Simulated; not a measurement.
# AlCr2B2: from the listed structure to its properties, part 2 of 4

The task, for AlCr2B2: find the equilibrium cell, compute bands, density of states and charges and compare with the cell as listed.

DFT PBE, scalar-relativistic, plane waves, PAW. The steps go on from the part before.

## (3) Relaxing cell and atoms

The input, input.yaml:

```yaml
crystal:
  lattice:
    - [1.4541774837, -5.4927024331, 0.0]
    - [1.4541774837, 5.4927024331, 0.0]
    - [0.0, 0.0, 2.90931293]
  atoms:
    - { symbol: Al, position: [0.0, 0.0, 0.0] }
    - { symbol: Cr, position: [0.64813995, 0.35186005, 0.5] }
    - { symbol: Cr, position: [0.35186005, 0.64813995, 0.5] }
    - { symbol: B, position: [0.79494687, 0.20505313, 0.0] }
    - { symbol: B, position: [0.20505313, 0.79494687, 0.0] }
basis:
  ecutwfc: 420
kpoints:
  mp_grid: { grid: [12, 12, 12] }
hamiltonian:
  xc: pbe
scf:
  occupations: { method: gaussian, width: 0.1 }
output:
  forces: true
  stress: true
  eigenvalues: true
  write_density: true
  write_potential: true
  elf: true
  volumetric_format: npy
relax:
  adjacent_minimum: "off"
  f_tol: 0.005
  max_steps: 80
  cell: { stress_tol: 0.05 }
```

Launch:

```bash
$ dft run input.yaml --threads 1 --pin off --max-ram 2560MiB --backend cpu --events-out ev --progress --plain --runs-dir out
```

What it wrote:

```text
Warning: RAYON_NUM_THREADS=1 ignored (pool sized by the plan → 1); use --threads N
Engine: dft, x86_64-unknown-linux-gnu
Pseudopotentials: kind: paw
Pseudopotential: Al, paw, valence charge 3, recommended cutoff 420 eV (normal), Al.paw
Pseudopotential: Cr, paw, valence charge 14, recommended cutoff 420 eV (normal), Cr.paw
Pseudopotential: B, paw, valence charge 3, recommended cutoff 420 eV (normal), B.paw
Functional definition: PBE
  parameter kappa = 0.804
  parameter beta = 0.06672455060314922
  exchange = pbe_x(kappa = kappa, mu = beta*pi^2/3)
  correlation = pbe_c(beta = beta)
Crystal: 5 atoms, lattice volume = 46.475 Å³
Basis set: ecut = 420 eV, 899 PW (Γ), exchange–correlation on 80×80×40 points (8 copies of the dense FFT grid, shifted against one another)
Bands: 24, of which v1, the nominal top of the filled ones, is band 19 counted from 1 (18 counted from 0)
Symmetry: 8 space group operations
Space group: Cmmm (ITA 65), of the structure as read, at distance tolerance 3.6e-5 Å
k-points: 301 of 1728
Non-local potential: Al, projectors of the file, l = 0: 2, l = 1: 2, l = 2: 1
Non-local potential: Cr, projectors of the file, l = 0: 3, l = 1: 2, l = 2: 3, l = 3: 1
Non-local potential: B, projectors of the file, l = 0: 2, l = 1: 2, l = 2: 1
PAW form: soft (Blöchl's): semilocal exchange-correlation on the pseudo side does not see the compensation charge
PAW one-centre angular grid: Al, 110 points (default); XC on 64 Gauss nodes
PAW one-centre angular grid: Cr, 590 points (default); XC on 64 Gauss nodes
PAW one-centre angular grid: B, 110 points (default); XC on 64 Gauss nodes
Initial density: superposition of atomic densities (neutral atoms: chi_scale 0, normalization atom), corrected by the library's trained network
Initial wavefunctions: pseudopotential atomic-orbital guess
Functional: x = pbe(κ = 0.804, μ = 0.2195149727645171), c = pbe(β = 0.06672455060314922)
SCF iter   1: F=—  HF=-7607.152799 eV  |F-HF|=—  |Δ(HF+E_count)|=         —  Δρ=7.35e-3  dr2=1.13e-2  ethr=1.77e-3  ⟨swp⟩=5.7  Hψ=30035  notcnv=0
preconditioner: auto → Kerker (q_TF=auto, 2.627 Å⁻¹)  [metal: Δε(μ)=0.005 eV  Ē_g=6.341 eV  σ=0.100 eV  W_gap=0.03  n_scr=14 (ndim 8)  ℏωp=25.0 eV  f_vac=0.000  D(μ)=2.25/eV (n_scr^D=18)]
SCF iter   2: F=—  HF=-7607.150243 eV  |F-HF|=—  |Δ(HF+E_count)|=   2.56e-3  Δρ=3.72e-3  dr2=3.26e-3  ethr=3.04e-5  ⟨swp⟩=1.7  Hψ=10496  notcnv=0
SCF iter   3: F=—  HF=-7607.149688 eV  |F-HF|=—  |Δ(HF+E_count)|=   5.55e-4  Δρ=7.52e-4  dr2=2.32e-4  ethr=8.80e-6  ⟨swp⟩=2.3  Hψ=9779  notcnv=0
SCF iter   4: F=—  HF=-7607.149647 eV  |F-HF|=—  |Δ(HF+E_count)|=   4.10e-5  Δρ=2.30e-4  dr2=2.96e-5  ethr=6.26e-7  ⟨swp⟩=2.0  Hψ=9541  notcnv=0
SCF iter   5: F=—  HF=-7607.149751 eV  |F-HF|=—  |Δ(HF+E_count)|=   1.04e-4  Δρ=6.08e-5  dr2=1.54e-6  ethr=8.00e-8  ⟨swp⟩=2.0  Hψ=9351  notcnv=0
SCF iter   6: F=—  HF=-7607.149750 eV  |F-HF|=—  |Δ(HF+E_count)|=   5.71e-7  Δρ=1.51e-5  dr2=1.16e-7  ethr=4.15e-9  ⟨swp⟩=2.0  Hψ=9765  notcnv=0
SCF iter   7: F=-7607.149750 eV  HF=-7607.149750 eV  |F-HF|=1.42e-9  |Δ(HF+E_count)|=   3.47e-8  Δρ=2.21e-6  dr2=2.25e-9  ethr=2.70e-10  ⟨swp⟩=10.1  Hψ=40751  notcnv=0
SCF 1 converged in 7 iterations: F = -7607.149750 eV  dr2 = 2.25e-9
relax step   1: F+E_penalty+E_count = -7607.14975003 eV  Δ(F+E_penalty+E_count) = +0.000e0 eV  max|allowed force component| = 1.313e-1 eV/Å  Δτ_max = 0.0000 Å  P = +4.556 GPa  Ω = 46.475 Å³  (7 SCF iters, dr2 threshold 1.00e-7 eV, accepted)
Crystal: 5 atoms, lattice volume = 47.040 Å³
Basis set: ecut = 420 eV, 911 PW (Γ), exchange–correlation on 80×80×40 points (8 copies of the dense FFT grid, shifted against one another)
Initial density: handed on by an earlier stage of this run
Initial wavefunctions: those handed on with the density
iter 1 solved again at ethr=2.83e-5 eV; its pass at ethr=3.10e-3 eV (dr2=1.05e-2 eV) is discarded
SCF iter   1: F=—  HF=-7607.161933 eV  |F-HF|=—  |Δ(HF+E_count)|=         —  Δρ=4.24e-3  dr2=1.08e-2  ethr=2.83e-5  ⟨swp⟩=1.0  Hψ=30977  notcnv=0
preconditioner: auto → Kerker (q_TF=auto, 2.621 Å⁻¹)  [metal: Δε(μ)=0.001 eV  Ē_g=6.246 eV  σ=0.100 eV  W_gap=0.00  n_scr=14 (ndim 8)  ℏωp=24.8 eV  f_vac=0.000  D(μ)=2.48/eV (n_scr^D=18)]
SCF iter   2: F=—  HF=-7607.160366 eV  |F-HF|=—  |Δ(HF+E_count)|=   1.57e-3  Δρ=1.43e-3  dr2=1.55e-3  ethr=2.83e-5  ⟨swp⟩=2.0  Hψ=8357  notcnv=0
SCF iter   3: F=—  HF=-7607.160059 eV  |F-HF|=—  |Δ(HF+E_count)|=   3.07e-4  Δρ=4.27e-4  dr2=1.46e-4  ethr=4.18e-6  ⟨swp⟩=2.2  Hψ=9035  notcnv=0
SCF iter   4: F=—  HF=-7607.160158 eV  |F-HF|=—  |Δ(HF+E_count)|=   9.94e-5  Δρ=1.08e-4  dr2=5.88e-6  ethr=3.94e-7  ⟨swp⟩=2.0  Hψ=10062  notcnv=0
iter 5 did not close the SCF: its close was put off for the readings that it lacked (scf_convergence_deferred on its scf_iter line)
SCF iter   5: F=-7607.160157 eV  HF=-7607.160157 eV  |F-HF|=1.13e-7  |Δ(HF+E_count)|=   1.21e-6  Δρ=1.76e-5  dr2=1.99e-7  ethr=1.59e-8  ⟨swp⟩=2.0  Hψ=9034  notcnv=0
SCF iter   6: F=-7607.160157 eV  HF=-7607.160157 eV  |F-HF|=7.36e-9  |Δ(HF+E_count)|=   1.62e-8  Δρ=4.13e-6  dr2=9.22e-9  ethr=5.38e-10  ⟨swp⟩=5.6  Hψ=39403  notcnv=0
SCF 2 converged in 6 iterations: F = -7607.160157 eV  dr2 = 9.22e-9
relax step   2: F+E_penalty+E_count = -7607.16015715 eV  Δ(F+E_penalty+E_count) = -1.041e-2 eV  max|allowed force component| = 9.448e-2 eV/Å  Δτ_max = 0.0030 Å  P = +1.609 GPa  Ω = 47.040 Å³  energy of the carried Pulay correction = -6.008e-4 eV  (6 SCF iters, dr2 threshold 5.00e-7 eV, accepted)
Crystal: 5 atoms, lattice volume = 47.339 Å³
iter 1 solved again at ethr=8.76e-6 eV; its pass at ethr=3.10e-3 eV (dr2=3.24e-3 eV) is discarded
SCF iter   1: F=—  HF=-7607.162325 eV  |F-HF|=—  |Δ(HF+E_count)|=         —  Δρ=2.27e-3  dr2=3.29e-3  ethr=8.76e-6  ⟨swp⟩=1.0  Hψ=30551  notcnv=0
preconditioner: auto → Kerker (q_TF=auto, 2.619 Å⁻¹)  [metal: Δε(μ)=0.005 eV  Ē_g=6.217 eV  σ=0.100 eV  W_gap=0.03  n_scr=14 (ndim 8)  ℏωp=24.7 eV  f_vac=0.000  D(μ)=2.51/eV (n_scr^D=26)]
SCF iter   2: F=—  HF=-7607.161846 eV  |F-HF|=—  |Δ(HF+E_count)|=   4.80e-4  Δρ=8.61e-4  dr2=6.79e-4  ethr=8.76e-6  ⟨swp⟩=1.9  Hψ=8086  notcnv=0
SCF iter   3: F=—  HF=-7607.161708 eV  |F-HF|=—  |Δ(HF+E_count)|=   1.37e-4  Δρ=2.51e-4  dr2=8.14e-5  ethr=1.84e-6  ⟨swp⟩=2.3  Hψ=9318  notcnv=0
SCF iter   4: F=—  HF=-7607.161808 eV  |F-HF|=—  |Δ(HF+E_count)|=   9.99e-5  Δρ=7.38e-5  dr2=6.20e-6  ethr=2.20e-7  ⟨swp⟩=2.0  Hψ=9550  notcnv=0
iter 5 did not close the SCF: its close was put off for the readings that it lacked (scf_convergence_deferred on its scf_iter line)
SCF iter   5: F=-7607.161807 eV  HF=-7607.161807 eV  |F-HF|=1.22e-7  |Δ(HF+E_count)|=   1.23e-6  Δρ=1.69e-5  dr2=1.84e-7  ethr=1.68e-8  ⟨swp⟩=2.0  Hψ=9289  notcnv=0
SCF iter   6: F=-7607.161807 eV  HF=-7607.161807 eV  |F-HF|=3.97e-9  |Δ(HF+E_count)|=   3.19e-8  Δρ=3.74e-6  dr2=4.60e-9  ethr=4.98e-10  ⟨swp⟩=5.4  Hψ=38959  notcnv=0
SCF 3 converged in 6 iterations: F = -7607.161807 eV  dr2 = 4.60e-9
relax step   3: F+E_penalty+E_count = -7607.16180675 eV  Δ(F+E_penalty+E_count) = -1.650e-3 eV  max|allowed force component| = 3.441e-2 eV/Å  Δτ_max = 0.0028 Å  P = -0.029 GPa  Ω = 47.339 Å³  energy of the carried Pulay correction = -9.159e-4 eV  (6 SCF iters, dr2 threshold 5.00e-7 eV, accepted)
Crystal: 5 atoms, lattice volume = 47.349 Å³
iter 1 solved again at ethr=2.30e-8 eV; its pass at ethr=3.10e-3 eV (dr2=8.50e-6 eV) is discarded
SCF iter   1: F=—  HF=-7607.161729 eV  |F-HF|=—  |Δ(HF+E_count)|=         —  Δρ=1.22e-4  dr2=8.77e-6  ethr=2.30e-8  ⟨swp⟩=2.1  Hψ=31141  notcnv=0
preconditioner: auto → Kerker (q_TF=auto, 2.618 Å⁻¹)  [metal: Δε(μ)=0.004 eV  Ē_g=6.228 eV  σ=0.100 eV  W_gap=0.02  n_scr=14 (ndim 8)  ℏωp=24.7 eV  f_vac=0.000  D(μ)=2.50/eV (n_scr^D=26)]
SCF iter   2: F=—  HF=-7607.161841 eV  |F-HF|=—  |Δ(HF+E_count)|=   1.12e-4  Δρ=6.78e-5  dr2=2.89e-6  ethr=2.30e-8  ⟨swp⟩=1.1  Hψ=7607  notcnv=0
SCF iter   3: F=—  HF=-7607.161840 eV  |F-HF|=—  |Δ(HF+E_count)|=   9.92e-7  Δρ=1.32e-5  dr2=1.10e-7  ethr=7.82e-9  ⟨swp⟩=2.0  Hψ=9691  notcnv=0
iter 4 did not close the SCF: its close was put off for the readings that it lacked (scf_convergence_deferred on its scf_iter line)
SCF iter   4: F=-7607.161840 eV  HF=-7607.161840 eV  |F-HF|=3.49e-9  |Δ(HF+E_count)|=   3.81e-8  Δρ=3.93e-6  dr2=6.29e-9  ethr=2.97e-10  ⟨swp⟩=2.0  Hψ=10283  notcnv=0
iter 5 did not close the SCF: its close was put off for the readings that it lacked (scf_convergence_deferred on its scf_iter line)
SCF iter   5: F=-7607.161840 eV  HF=-7607.161840 eV  |F-HF|=2.21e-10  |Δ(HF+E_count)|=   1.13e-9  Δρ=9.93e-7  dr2=3.63e-10  ethr=1.70e-11  ⟨swp⟩=2.1  Hψ=9438  notcnv=0
SCF iter   6: F=-7607.161840 eV  HF=-7607.161840 eV  |F-HF|=3.27e-11  |Δ(HF+E_count)|=  9.46e-11  Δρ=3.03e-7  dr2=4.31e-11  ethr=1.00e-12  ⟨swp⟩=3.5  Hψ=30910  notcnv=0
SCF 4 converged in 6 iterations: F = -7607.161840 eV  dr2 = 4.31e-11
relax step   4: F+E_penalty+E_count = -7607.16184037 eV  Δ(F+E_penalty+E_count) = -3.362e-5 eV  max|allowed force component| = 2.073e-2 eV/Å  Δτ_max = 0.0008 Å  P = -0.062 GPa  Ω = 47.349 Å³  energy of the carried Pulay correction = -9.264e-4 eV  (6 SCF iters, accepted)
Crystal: 5 atoms, lattice volume = 47.342 Å³
iter 1 solved again at ethr=7.21e-8 eV; its pass at ethr=3.10e-3 eV (dr2=2.67e-5 eV) is discarded
SCF iter   1: F=—  HF=-7607.161766 eV  |F-HF|=—  |Δ(HF+E_count)|=         —  Δρ=1.94e-4  dr2=2.74e-5  ethr=7.21e-8  ⟨swp⟩=1.1  Hψ=29140  notcnv=0
preconditioner: auto → Kerker (q_TF=auto, 2.618 Å⁻¹)  [metal: Δε(μ)=0.005 eV  Ē_g=6.230 eV  σ=0.100 eV  W_gap=0.03  n_scr=14 (ndim 8)  ℏωp=24.7 eV  f_vac=0.000  D(μ)=2.51/eV (n_scr^D=26)]
SCF iter   2: F=—  HF=-7607.161875 eV  |F-HF|=—  |Δ(HF+E_count)|=   1.09e-4  Δρ=1.10e-4  dr2=9.78e-6  ethr=7.21e-8  ⟨swp⟩=1.1  Hψ=7240  notcnv=0
SCF iter   3: F=—  HF=-7607.161872 eV  |F-HF|=—  |Δ(HF+E_count)|=   3.04e-6  Δρ=1.61e-5  dr2=1.41e-7  ethr=2.64e-8  ⟨swp⟩=2.0  Hψ=9750  notcnv=0
iter 4 did not close the SCF: its close was put off for the readings that it lacked (scf_convergence_deferred on its scf_iter line)
SCF iter   4: F=-7607.161872 eV  HF=-7607.161872 eV  |F-HF|=9.05e-9  |Δ(HF+E_count)|=   4.12e-8  Δρ=5.68e-6  dr2=1.38e-8  ethr=3.82e-10  ⟨swp⟩=2.1  Hψ=10195  notcnv=0
iter 5 did not close the SCF: its close was put off for the readings that it lacked (scf_convergence_deferred on its scf_iter line)
SCF iter   5: F=-7607.161872 eV  HF=-7607.161872 eV  |F-HF|=3.80e-10  |Δ(HF+E_count)|=   1.84e-9  Δρ=1.39e-6  dr2=6.76e-10  ethr=3.73e-11  ⟨swp⟩=2.0  Hψ=8823  notcnv=0
SCF iter   6: F=-7607.161872 eV  HF=-7607.161872 eV  |F-HF|=3.00e-11  |Δ(HF+E_count)|=  1.81e-10  Δρ=3.15e-7  dr2=4.63e-11  ethr=1.83e-12  ⟨swp⟩=4.1  Hψ=32378  notcnv=0
SCF 5 converged in 6 iterations: F = -7607.161872 eV  dr2 = 4.63e-11
relax step   5: F+E_penalty+E_count = -7607.16187218 eV  Δ(F+E_penalty+E_count) = -3.181e-5 eV  max|allowed force component| = 7.258e-4 eV/Å  Δτ_max = 0.0011 Å  P = -0.003 GPa  Ω = 47.342 Å³  energy of the carried Pulay correction = -9.190e-4 eV  (6 SCF iters, accepted)
Initial wavefunctions: pseudopotential atomic-orbital guess (no wavefunctions were taken with the density)
iter 1 solved again at ethr=6.94e-8 eV; its pass at ethr=3.10e-3 eV (dr2=2.57e-5 eV) is discarded
SCF iter   1: F=—  HF=-7607.162689 eV  |F-HF|=—  |Δ(HF+E_count)|=         —  Δρ=2.06e-4  dr2=4.86e-7  ethr=6.94e-8  ⟨swp⟩=3.0  Hψ=48152  notcnv=0
preconditioner: auto → Kerker (q_TF=auto, 2.618 Å⁻¹)  [metal: Δε(μ)=0.004 eV  Ē_g=6.230 eV  σ=0.100 eV  W_gap=0.02  n_scr=14 (ndim 8)  ℏωp=24.7 eV  f_vac=0.000  D(μ)=2.50/eV (n_scr^D=26)]
SCF iter   2: F=—  HF=-7607.162824 eV  |F-HF|=—  |Δ(HF+E_count)|=   1.35e-4  Δρ=1.05e-4  dr2=1.31e-7  ethr=1.31e-9  ⟨swp⟩=2.0  Hψ=9302  notcnv=0
SCF iter   3: F=—  HF=-7607.162831 eV  |F-HF|=—  |Δ(HF+E_count)|=   7.51e-6  Δρ=5.69e-6  dr2=4.68e-9  ethr=3.53e-10  ⟨swp⟩=1.6  Hψ=9175  notcnv=0
SCF iter   4: F=—  HF=-7607.162831 eV  |F-HF|=—  |Δ(HF+E_count)|=   1.18e-8  Δρ=8.12e-7  dr2=1.30e-10  ethr=1.26e-11  ⟨swp⟩=2.9  Hψ=12455  notcnv=0
iter 5 did not close the SCF: its close was put off for the readings that it lacked (scf_convergence_deferred on its scf_iter line)
SCF iter   5: F=-7607.162831 eV  HF=-7607.162831 eV  |F-HF|=6.37e-12  |Δ(HF+E_count)|=  1.24e-10  Δρ=2.18e-7  dr2=1.57e-11  ethr=1.00e-12  ⟨swp⟩=1.0  Hψ=7233  notcnv=0
SCF iter   6: F=-7607.162831 eV  HF=-7607.162831 eV  |F-HF|=9.09e-13  |Δ(HF+E_count)|=    0.00e0  Δρ=3.05e-8  dr2=6.05e-13  ethr=1.00e-12  ⟨swp⟩=3.9  Hψ=25570  notcnv=0
SCF 6 converged in 6 iterations: F = -7607.162831 eV  dr2 = 6.05e-13
relax step   6: F+E_penalty+E_count = -7607.16283134 eV  Δ(F+E_penalty+E_count) = -9.592e-4 eV  max|allowed force component| = 3.256e-4 eV/Å  Δτ_max = 0.0000 Å  P = +0.018 GPa  Ω = 47.342 Å³  stress off target by 2.20e-2 GPa  SCF on the basis re-selected at this cell (its energy is not comparable with the rows above)  (6 SCF iters)
basis re-selected at this cell: Δ(F+E_penalty+E_count) = -9.592e-4 eV, ΔP = +0.020 GPa vs the last step (what re-selecting the basis moved, of the pressure what is left beyond the Pulay correction that the steps carried, after the strain that the cell walked since its last selection, with what the two solves' SCF thresholds leave and, on support functions, any second-order correction that the steps lacked; it is no measure of the basis error at this ecutwfc). This SCF's stress stands 2.20e-2 GPa from its target on what of the cell is left free (relax.cell.stress_tol is 5.00e-2 GPa) and its largest allowed force component is 3.26e-4 eV/Å (relax.f_tol is 5.00e-3 eV/Å): within both
SCF converged after 6 iterations
Free energy (F): -7607.162831 eV
Harris-Foulkes:  -7607.162831 eV  (|F-HF|=9.09e-13)
Internal energy: -7607.150308 eV  (E = F + TS)
E sigma→0 (E₀):  -7607.156570 eV
Entropy (-TS):   -0.012523 eV (-2.505 meV/atom)
Fermi energy:    15.338799 eV
--- Per-component energies (eV) ---
  E_band       = -319.400991
  E_kinetic    = 817.770856
  E_local      = -3456.518364  (includes V_loc(G=0)·N_el)
  E_nonlocal   = 189.751661
  E_hartree    = 1543.819249
  E_xc         = -388.441049
  E_vxc        = -468.470540  (∫ρ·V_xc dr)
  E_paw        = -3015.667082  (= ΣΔE_a)
  E_vpaw       = -489.573822  (= ΣTr[D̂ρ^β])
  E_aug_tail   = 0.000687  (compensation charges beyond the density's cutoff)
  E_ewald      = -3297.866267
  E_smearing   = -0.012523  (= −TS)
  E_closure    = 0.000000  (closes the sum)
  Σ components = -7607.162831   (vs F -7607.162831, Δ=0.00e0)
--- Forces (eV/Å), atoms counted from 1 ---
  atom   1  Al     0.00000000     0.00000000     0.00000000
  atom   2  Cr     0.00000000     0.00032561     0.00000000
  atom   3  Cr     0.00000000    -0.00032561     0.00000000
  atom   4  B      0.00000000     0.00008167     0.00000000
  atom   5  B      0.00000000    -0.00008167     0.00000000
  max |Σ_I F_I| component: 2.71e-20 eV/Å
--- Stress (GPa, compression-positive) ---
        0.014482       0.000000       0.000000
        0.000000       0.016416       0.000000
        0.000000       0.000000       0.022015
  P = ⅓ Tr σ = 0.0176 GPa (0.176 kbar)
--- Band table (eV; the first three rows and the last of 301) ---
  k-point 0: bands = ["-56.1195", "-56.0819", "-27.5886", "-27.5043", "-27.4639", "-27.4457", "-27.3757", "-27.3468", "2.3269", "7.1488", "7.6841", "12.0977", "12.3456", "12.7632", "12.8098", "13.0450", "15.6152", "15.9460", "15.9479", "15.9737", "16.3195", "16.7244", "17.6232", "20.3326"]
  k-point 1: bands = ["-56.1187", "-56.0811", "-27.5873", "-27.5145", "-27.4734", "-27.4446", "-27.3748", "-27.3460", "2.4291", "7.2671", "7.7067", "12.0046", "12.0471", "12.7792", "12.9235", "13.2058", "15.3732", "15.7464", "15.7813", "15.9923", "16.4057", "17.0916", "17.4013", "20.2652"]
  k-point 2: bands = ["-56.1163", "-56.0789", "-27.5839", "-27.5421", "-27.4993", "-27.4415", "-27.3723", "-27.3436", "2.7253", "7.6132", "7.7673", "11.3839", "11.8986", "12.7893", "12.9815", "13.5524", "15.0590", "15.3729", "15.3843", "16.0417", "16.4882", "16.9413", "17.7568", "20.0585"]
  k-point 300: bands = ["-56.1056", "-56.0709", "-27.6534", "-27.6070", "-27.5491", "-27.4304", "-27.3605", "-27.3536", "4.4892", "8.2878", "8.3436", "10.3164", "11.2060", "11.8614", "12.4864", "13.3247", "14.2902", "14.6804", "14.9301", "16.4094", "16.6223", "17.0604", "18.8551", "19.1548"]
--- Relaxed structure (5 steps of the walk, 5 accepted, 1 SCFs on fresh bases) ---
  F+E_penalty+E_count = -7607.16283134 eV   max|allowed force component| = 3.256e-4 eV/Å   (the final SCF, on the basis selected at the relaxed cell)
  cell:  # Å, volume = 47.3424 Å³
    - [1.4611460723173333, -5.524470815808185, 0.0]
    - [1.4611460723173333, 5.524470815808185, 0.0]
    - [0.0, 0.0, 2.9324876100422452]
  atoms:
    - { symbol: Al, position: [1.973895701962498e-21, -1.973895701962498e-21, 0.0] }
    - { symbol: Cr, position: [0.6481167343311192, 0.35188326566888084, 0.5] }
    - { symbol: Cr, position: [0.35188326566888084, 0.6481167343311192, 0.5] }
    - { symbol: B, position: [0.7942536008508787, 0.20574639914912124, 0.0] }
    - { symbol: B, position: [0.20574639914912124, 0.7942536008508787, 0.0] }
```

Wall time 80 s (1 thread of Intel Xeon 6975P-C (Granite Rapids), shared host); peak memory 0.7 GiB.

Step by step:

| step | E - E(step 1) (eV/cell) | largest force component (eV/Å) | pressure (GPa) | volume (Å³) |
| --- | --- | --- | --- | --- |
| 1 | 0.0000 | 0.1313 | 4.56 | 46.48 |
| 2 | -0.0104 | 0.0945 | 1.61 | 47.04 |
| 3 | -0.0121 | 0.0344 | -0.03 | 47.34 |
| 4 | -0.0121 | 0.0207 | -0.06 | 47.35 |
| 5 | -0.0121 | 0.0007 | 0.00 | 47.34 |
| 6 | -0.0131 | 0.0003 | 0.02 | 47.34 |

Step 1 is the start. Step 6 repeats the geometry before it on a plane-wave basis chosen anew for that cell, so its energy need not be comparable with the rows above.

Lengths and angles in the start's conventional setting:

|  | before | after | change |
| --- | --- | --- | --- |
| a (Å) | 2.908 | 2.922 | +0.5 % |
| b (Å) | 10.985 | 11.049 | +0.6 % |
| c (Å) | 2.909 | 2.932 | +0.8 % |
| volume (Å³/atom) | 9.30 | 9.47 | +1.9 % |
| shortest distance (Å) | 1.758 | 1.758 | 0.0 % |
| space group (0.01 Å) | Cmmm | Cmmm | same |

Forces and stress were held to the start's 8 operations: a distortion of lower symmetry was not tested.

Axes a, b and c in the maps are those of this run's conventional cell (a, b, c = 2.922, 11.049, 2.932 Å).

Density in a lattice plane of the grid's cell (edges 11.05 and 2.93 Å, at 0.000 of the third edge), which holds Al and Cr and B.

Ten even steps from '0' (0.06 e/Å³) to '9' (17.94 e/Å³):
```
000000000000000000000000
000000003200000230000000
000000019910001991000000
000000003200000230000000
000000000000000000000000
000000000000000000000000
```
Columns run along the first of these edges and rows up along the second, over one cell in 24 and 6 even steps from the bottom left corner. Atoms in the plane (fractional): Al at (0.00, 0.00), Cr at (0.35, 0.50), Cr at (0.65, 0.50), B at (0.21, 0.00), B at (0.79, 0.00).

ELF in the same plane.

Ten even steps from ' ' (0.01) to '@' (0.92):
```
  ..**##**==++--....::==**==::....--++==**##**..
++++++++****--::####::--**--::####::--****++++++
++++++==----..==@@@@==::**::==@@@@==..----==++++
++++++++****--::####::--**--::####::--****++++++
  ..**##**==++--....::==**==::....--++==**##**..
..  ++##::  --++----++++**++++----++--  ::##++  
```
Columns run along the first of these edges and rows up along the second, over one cell in 24 and 6 even steps from the bottom left corner. Atoms in the plane (fractional): Al at (0.00, 0.00), Cr at (0.35, 0.50), Cr at (0.65, 0.50), B at (0.21, 0.00), B at (0.79, 0.00).

Both are smooth fields of the valence electrons: close to the nuclei they are not physical.

Outside the cores ELF peaks at 0.76 on the B–B line, 0.8 Å from B; 0.71 on the B–Al line, 0.9 Å from B; 0.59 on the Cr–Cr line, 1.6 Å from Cr.

(Continued in part 3 of 4.)
